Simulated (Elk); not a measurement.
**MgPd: a single-point run**

The task is a single-point run on MgPd.

Program: Elk 11.2.3 (patched build). Level of theory: DFT, LDA (Perdew-Wang), all-electron APW+lo, Dirac cores, scalar-relativistic bands; ground state. These are calculated values, not measurements.

## Step 1: Starting point

The structure is cubic, space group Pm-3m (No. 221). Conventional cell: a = 3.160 Å, b = 3.160 Å, c = 3.160 Å, α = 90.00°, β = 90.00°, γ = 90.00°. Mg (site symmetry m-3m) is surrounded by 8 Pd at 2.74 Å. Pd (site symmetry m-3m) is surrounded by 8 Mg at 2.74 Å.

Structure file:

```xyz
2
Lattice="3.1600 0.0000 0.0000 0.0000 3.1600 0.0000 0.0000 0.0000 3.1600" Properties=species:S:1:pos:R:3 pbc="T T T"
Mg    0.0000    0.0000    0.0000
Pd    1.5800    1.5800    1.5800
```

## Step 2: The run

Contents of elk.in:

```
tasks
  0

xctype
  3

rgkmax
  high

gmaxvr
  14.0

lmaxapw
  9

lmaxo
  7

lmaxi
  2

nrmtscf
  1.5

lradstp
  4

nempty
  5

epspot
  1e-06

epsengy
  0.0001

maxscl
  50

swidth
  0.001

sppath
  './'

avec
  5.97153455382 0.00000000000 0.00000000000
  0.00000000000 5.97153455382 0.00000000000
  0.00000000000 0.00000000000 5.97153455382

atoms
  2
  'Mg.in'
  1
  0.000000000000 0.000000000000 0.000000000000   0.000 0.000 0.000
  'Pd.in'
  1
  0.500000000000 0.500000000000 0.500000000000   0.000 0.000 0.000

ngridk
  8 8 8
```

Run with:

```
> OMP_NUM_THREADS=1 elk
```

What it wrote:

```text
┌─────────────────────────────────┐
│ Elk code version 11.2.3 started │
└─────────────────────────────────┘

Error(readinput): error reading from elk.in
Problem occurred in 'rgkmax' block
Check input convention in manual
```

Wall time 0.01 s (1 thread of Arm Neoverse V2, shared host); peak memory 0.04 GiB.

## Step 3: Reading the log

The program refused the input before any cycle. Its message: «Error(readinput): error reading from elk.in Problem occurred in 'rgkmax' block Check input convention in manual»

The key wants another kind of value (number, word, list or true/false) than the one typed.

The usual advice: type the value in the form the key wants.

## Step 4: Second try

elk.in: that of step 2 with these lines changed.

```diff
@@ -7,3 +7,3 @@
 rgkmax
-  high
+  7.5
 
@@ -37,3 +37,3 @@
 maxscl
-  50
+  150
```

Run with:

```
> OMP_NUM_THREADS=1 elk
```

The main lines of its log:

```text
┌─────────────────────────┐
│ Elk code version 11.2.3 │
└─────────────────────────┘

All units are atomic (Hartree, Bohr, etc.)

┌─────────────────────────────────────────────────┐
│ Ground-state run starting from atomic densities │
└─────────────────────────────────────────────────┘

Lattice vectors :
   5.971534554       0.000000000       0.000000000
   0.000000000       5.971534554       0.000000000
   0.000000000       0.000000000       5.971534554

Reciprocal lattice vectors :
   1.052189391       0.000000000       0.000000000
   0.000000000       1.052189391       0.000000000
   0.000000000       0.000000000       1.052189391

Unit cell volume      :    212.9402938
Brillouin zone volume :    1.164881521

Muffin-tin inner radius fraction :   0.1000000000E-01

Nuclei treated as point charges

Species : 1 (Mg)
 parameters loaded from : Mg.in
 name : magnesium
 nuclear charge    :   -12.00000000
 electronic charge :    12.00000000
 atomic mass :    44305.30466
[... 152 lines left out ...]
 Madelung                    :     -6361.3019764534
 xc potential                :     -205.52261873601
 exchange                    :     -149.80879253963
 correlation                 :     -5.2694642537478
 electron entropic           :    -0.97621744519730E-04
 total energy                :     -5241.9093405784

Density of states at Fermi energy :    27.22211216
 (states/Hartree/unit cell)

Estimated indirect band gap :   0.3859555432E-02
 from k-point 24 to k-point 24
Estimated direct band gap   :   0.3859555432E-02
 at k-point 24

Charges :
 core                        :    30.00000000
 valence                     :    28.00000000
 interstitial                :    2.307462302
 muffin-tins (core leakage)
  species : 1 (Mg)
   atom 1                    :    10.57058882     ( -0.3398497284E-06)
  species : 2 (Pd)
   atom 1                    :    45.12194888     ( -0.2362346361E-05)
 total in muffin-tins        :    55.69253770
 total calculated charge     :    57.99954135
 total charge                :    58.00000000
 error                       :   0.4586506555E-03

┌──────────────────────────────┐
│ Self-consistent loop stopped │
└──────────────────────────────┘

Wrote STATE.OUT
```

Run time: 7.6 s. Hardware: 1 thread of Arm Neoverse V2, shared host; peak memory 0.06 GiB.

## Step 5: Outcome

| quantity | value |
| --- | --- |
| first try | refused |
| cause | value of the wrong kind |
| second try | converged, 16 SCF cycles |
| total energy | -142639.6184 eV |

**Reading.** With the input mended the run converges in 16 SCF cycles.
